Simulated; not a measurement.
The system is TiAs.

```
CELL_PARAMETERS angstrom
3.68019 0.00000 0.00000
-1.84009 3.18714 0.00000
0.00000 0.00000 6.02367
ATOMIC_POSITIONS crystal
As 0.33333 0.66667 0.25000
As 0.66667 0.33333 0.75000
Ti 0.00000 0.00000 0.00000
Ti 0.00000 0.00000 0.50000
```

The cell is a database's computed one.

* Program: an electronic-structure code
* Task: relaxation of cell and atoms
* Functional: PBEsol
* Potentials or basis: built-in PAW
* Cutoff: 420 eV (not typed: the program's choice for these potentials)
* k mesh: 8 × 8 × 5
* Occupations: fermi-dirac, width 0.05 eV
* Spin: no spin polarisation

At the start: volume 17.66 Å³/atom.

**Question.** Where does the relaxation end?

**Answer.** It ends after 5 steps and the volume is 17.07 Å³/atom (-3.3 %); space group P6_3/mmc (No. 194, to 0.05 Å).

The path:
| step | energy change (eV) | largest force (eV/Å) | volume (Å³) |
| --- | --- | --- | --- |
| 1 | 0.0000 | 0.0000 | 70.65 |
| 2 | -0.0330 | 0.0000 | 67.78 |
| 3 | -0.0363 | 0.0000 | 68.33 |
| 4 | -0.0363 | 0.0000 | 68.29 |
| 5 | -0.0360 | 0.0000 | 68.29 |

Final structure:
```yaml
crystal:
  lattice:
    - [3.59211, 0.00000, 0.00000]
    - [-1.79606, 3.11086, 0.00000]
    - [0.00000, 0.00000, 6.11125]
  atoms:
    - { symbol: As, position: [0.33333, 0.66667, 0.25000] }
    - { symbol: As, position: [0.66667, 0.33333, 0.75000] }
    - { symbol: Ti, position: [0.00000, 0.00000, 0.00000] }
    - { symbol: Ti, position: [0.00000, 0.00000, 0.50000] }
```

Caveat: the plane-wave basis is chosen anew once the cell has moved, so the energies of steps on either side of that aren't comparable; the PAW data sets come from PBE, with cores solved anew for the run's functional, which leaves a small shift of forces and pressure.

A run of the PBEsol cell relaxation behind this (4 atoms in its input) took 13 s of wall time on one thread of Intel Xeon at 2.3 GHz, with a peak memory of 0.42 GiB. The command was `dft run input.yaml --threads 1 --pin off --max-ram 3584MiB --backend cpu --events-out ev --progress --plain --runs-dir out`. The host was shared with other jobs. The program was a development build.
